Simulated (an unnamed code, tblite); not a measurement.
# Na2Te with GFN1-xTB from a Python script

These are simulated results from tblite 0.8.0, not measurements. The cell began as a measured structure and was relaxed with r2SCAN in plane waves (unnamed code). All runs are without spin polarisation.

It is cubic, Fm-3m (No. 225); conventional cell a = 7.278 Å, 32.13 Å³ an atom. Na has 4 Te at 3.15 Å; Te has 8 Na at 3.15 Å.

tblite solves periodic systems at the zone centre alone, so the script builds a cluster of 2×2×2 conventional cells (96 atoms), which folds in a coarse mesh of k points.

The script, run.py:

```python
import json
from ase import Atoms
from ase.build import make_supercell
from ase.units import Bohr, GPa, Hartree
from tblite.interface import Calculator

atoms = Atoms(['Na', 'Na', 'Te'],
              cell=[[-0.0, 3.639076, 3.639076], [3.639076, 0.0, 3.639076], [3.639076, 3.639076, -0.0]],
              scaled_positions=[[0.25, 0.25, 0.25], [0.75, 0.75, 0.75], [0.0, -0.0, -0.0]],
              pbc=True)
cluster = make_supercell(atoms, [[-2, 2, 2], [2, -2, 2], [2, 2, -2]])
calc = Calculator('GFN1-xTB', cluster.numbers, cluster.positions / Bohr, lattice=cluster.cell[:] / Bohr, periodic=cluster.pbc)
calc.set('temperature', 0.02 / Hartree)
calc.set('max-iter', 150)
res = calc.singlepoint()
levels = res.get('orbital-energies') * Hartree
nv = round(res.get('orbital-occupations').sum() / 2)
cells = len(cluster) // len(atoms)
out = {'energy_per_cell': res.get('energy') * Hartree / cells, 'homo': levels[nv - 1], 'lumo': levels[nv],
       'stress': (-res.get('virial') * Hartree / cluster.get_volume() / GPa).tolist(), 'charges': res.get('charges')[:len(atoms)].tolist(), 'electrons': 2 * nv / cells}
json.dump(out, open('results.json', 'w'))
for key, value in out.items():
    print(key, value)
```

Command: `python run.py`.

What it printed:

```
------------------------------------------------------------
  cycle        total energy    energy error   density error
------------------------------------------------------------
      1     -142.9595437154  -1.4254415E+02   6.4556791E-01
      2     -143.6540082345  -6.9446452E-01   3.4590865E-01
      3     -144.1429921330  -4.8898390E-01   2.5143627E-01
      4     -145.0205761379  -8.7758400E-01   2.4985099E-02
      5     -145.0433452552  -2.2769117E-02   9.6650280E-04
      6     -145.0433102054   3.5049729E-05   1.0004313E-03
      7     -145.0433547478  -4.4542358E-05   3.9522738E-05
      8     -145.0433548110  -6.3174440E-08   3.6098104E-07
------------------------------------------------------------

energy_per_cell -123.33845993845551
homo -5.937015548444714
lumo -3.55393278550654
stress [[-2.062622924922698, 6.619420189108645e-06, 6.6194202316869885e-06], [6.619420189058346e-06, -2.0626229249227297, 6.6194201825089874e-06], [6.619420231699908e-06, 6.6194201825100615e-06, -2.062622924922662]]
charges [0.3369894983819427, 0.336968070648983, -0.6739348271766402]
electrons 8.0
```

The cycle table is in hartree for the whole cluster, and the lines after it are in eV (the energy for one cell). The printed stress is in GPa and positive in compression, and the pressure is its mean diagonal.

GFN1-xTB gives a gap of 2.38 eV. On the same cell, plane-wave PBE (unnamed code, 6×6×6 k points and the special points) gives a gap of 2.09 eV and r2SCAN a gap of 2.67 eV; on shared hosts these took about 2 and 5.4 core-seconds on the 3-atom cell. Spin-orbit coupling, left out in all these runs, can cut or reorder the gap by tenths of an eV, up to about 1 eV with Pb or Bi. xTB was fitted to molecules, so gaps, charges and pressures of solids can be far off, and the gap also depends on the size of the cluster.

The same script was run on cells scaled at fixed shape and fractional coordinates:

| volume (Å³/atom) | energy (meV/atom) | pressure (GPa, positive in compression) | gap (eV) |
| --- | --- | --- | --- |
| 28.27 | -13.7 | 1.28 | 3.38 |
| 30.20 | -16.8 | -0.65 | 2.84 |
| 32.13 | 0.0 | -2.06 | 2.38 |
| 34.06 | 31.5 | -3.11 | 1.99 |
| 35.98 | 73.9 | -3.90 | 1.65 |

A Birch-Murnaghan fit puts the minimum at 29.48 Å³/atom, 8.3 % below the given cell, with a bulk modulus of 28 GPa at fixed shape.

xTB was fitted mostly to molecules, and a small cluster samples few k points, so gaps, pressures and kinks along a curve can be far from a solid's.

No spin-orbit coupling is included; it can move band edges with weight on the heavy atoms by tenths of an eV.
